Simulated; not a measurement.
## One structure type, 3 elements: K3H5Pt, Rb3H5Pt, Cs3H5Pt

Level of theory: DFT, PBE, plane waves and PAW, scalar-relativistic, 420 eV cutoff. The cells come from the Materials Project (computed, not necessarily observed phases), with the atoms as given. Forces reach 0.2 eV/Å in them. Spin–orbit coupling is left out, which moves gradients at and beside heavy atoms (Cs, Pt) by some per cent and at some sites by far more. All compounds take space group P4/mbm with the same Wyckoff sites and nearly the same cell shape, and differ in the element M (K, Rb, Cs). Sites are named by their Wyckoff letter. V_zz in 10²¹ V/m².

```json
{"M": "K", "compound": "K3H5Pt", "source": "MP", "cell edges (Å)": "7.360, 5.714", "first shell of Pt on d": "4 H at 1.65 Å", "Pt on d: V_zz (η)": "?", "H on k: V_zz (η)": "?", "M on a: V_zz (η)": "?"}
{"M": "Rb", "compound": "Rb3H5Pt", "source": "MP", "cell edges (Å)": "7.734, 5.955", "first shell of Pt on d": "4 H at 1.65 Å", "Pt on d: V_zz (η)": "64.2 (0.06)", "H on k: V_zz (η)": "1.30 (0.04)", "M on a: V_zz (η)": "-1.77 (0.00)"}
{"M": "Cs", "compound": "Cs3H5Pt", "source": "MP", "cell edges (Å)": "8.164, 6.247", "first shell of Pt on d": "4 H at 1.65 Å", "Pt on d: V_zz (η)": "63.7 (0.06)", "H on k: V_zz (η)": "1.28 (0.04)", "M on a: V_zz (η)": "-2.45 (0.00)"}
```

Problem. Estimate the values withheld for K3H5Pt.

Solution. Pt on d: 65.1 (0.06); H on k: 1.32 (0.04); K on a: -0.76 (0.00).

Run times: 3 timed runs behind this (inputs of 18 atoms) took 16 to 66 s of wall time each, on one thread of various Arm Neoverse and Intel Xeon processors. Launch command: `dft run input.yaml --threads 1 --pin off --max-ram 2560MiB --backend cpu --events-out ev --progress --plain --runs-dir out`. The hosts were shared, so the times are rough. The program was a development build.
